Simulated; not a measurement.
**How much do the gradients of Mg3B7BrO13 depend on the method?**

Cell: a Materials Project structure (computed, not necessarily an observed phase), taken as it stands.

Space group F-43c (No. 219); a = 12.1932 Å.

| site | Wyckoff | site symmetry | x | y | z |
| --- | --- | --- | --- | --- | --- |
| Mg | 24c | -4.. | 0.0000 | 0.7500 | 0.2500 |
| B7 | 32e | .3. | 0.0804 | 0.5804 | 0.4196 |
| B15 | 24d | -4.. | 0.2500 | 0.5000 | 0.5000 |
| Br | 8b | 23. | 0.2500 | 0.7500 | 0.2500 |
| O23 | 96h | 1 | 0.5205 | 0.1809 | 0.4025 |
| O47 | 8a | 23. | 0.0000 | 0.0000 | 0.0000 |

One atom of each set is listed; the run and its k-mesh use a cell of 48 atoms with edges of 8.62, 8.62, 8.62 Å.

First run. Method: Kohn–Sham DFT, PBE, plane waves and PAW, scalar-relativistic, 420 eV cutoff, Γ-centred 3×3×3 k-points, Fermi–Dirac smearing 0.02 eV.

```
site  V_zz (10²¹ V/m²)     η
  Mg              3.80  0.00
  B7              1.31  0.00
 B15            -0.075  0.00
 O23             -9.18  0.77
```

Second run. The same atoms and settings, except that the functional is r2SCAN and the cutoff is 500 eV.

(1) What does the second run give?

Results:

(1) 

| site | V_zz | η | change of V_zz |
| --- | --- | --- | --- |
| Mg | 3.83 | 0.00 | +0.03 |
| B7 | 1.38 | 0.00 | +0.07 |
| B15 | -0.080 | 0.00 | 0.00 |
| O23 | -9.21 | 0.78 | -0.03 |

The largest change of V_zz is on B7, from 1.31 to 1.38. In per cent, |V_zz| changes by +1 on Mg, +6 on B, 0 on O (all sites that start above 0.5). Sites without a gradient aren't listed.

For the second run: At this cell the r2SCAN pressure is -5 GPa, so with r2SCAN the cell would shrink if it were relaxed. The entry's cell may itself be off.

Run times: of two timed runs behind this (inputs of 48 atoms), the shorter took 1.8 min of wall time and the longer 3.5 min, on one thread of Arm Neoverse N1. Launch command: `dft run input.yaml --threads 1 --pin off --max-ram 2560MiB --backend cpu --events-out ev --progress --plain --runs-dir out`. The hosts were shared, so the times are rough. The program was a development build.
